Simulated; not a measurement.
Input and command of a plane-wave DFT calculation:

```yaml
crystal:
  lattice:
    - [-2.6408237863, -0.0269992471, 0.008376397]
    - [0.0467640677, 4.6190519295, -0.0532764912]
    - [1.3113800972, -2.2433304403, -4.5098676934]
  atoms:
    - { symbol: Si, position: [0.8737107713, 0.2115845418, 0.7518427183] }
    - { symbol: Si, position: [0.375610549, 0.7052506683, 0.7470989375] }
    - { symbol: Si, position: [0.1215769121, 0.7937162747, 0.251887803] }
    - { symbol: Si, position: [0.6291017675, 0.2894485153, 0.2491705412] }
basis:
  ecutwfc: 420
kpoints:
  mp_grid: { grid: [14, 14, 14] }
hamiltonian:
  xc: lda
scf:
  occupations: { method: gaussian, width: 0.15 }
output:
  forces: true
  stress: true
  eigenvalues: true
```

```bash
dft run input.yaml --threads 1 --pin off --max-ram 2560MiB --backend cpu --events-out ev --progress --plain --runs-dir out
```

Processor: Intel(R) Xeon(R) Platinum 8259CL CPU @ 2.50GHz (Skylake/Cascade Lake), 1 thread, on a host shared with other jobs.

**Question.** Estimate time, memory and problem size.

**Answer.** About 110 s on 1 thread of Intel(R) Xeon(R) Platinum 8259CL CPU @ 2.50GHz (Skylake/Cascade Lake), on a shared host, peak memory 1.3 GiB. It solves 12 bands at 1376 k points (the mesh reduced by the symmetry that the task leaves, which can be less than the crystal's) with about 1083 plane waves, in 6 SCF iterations.
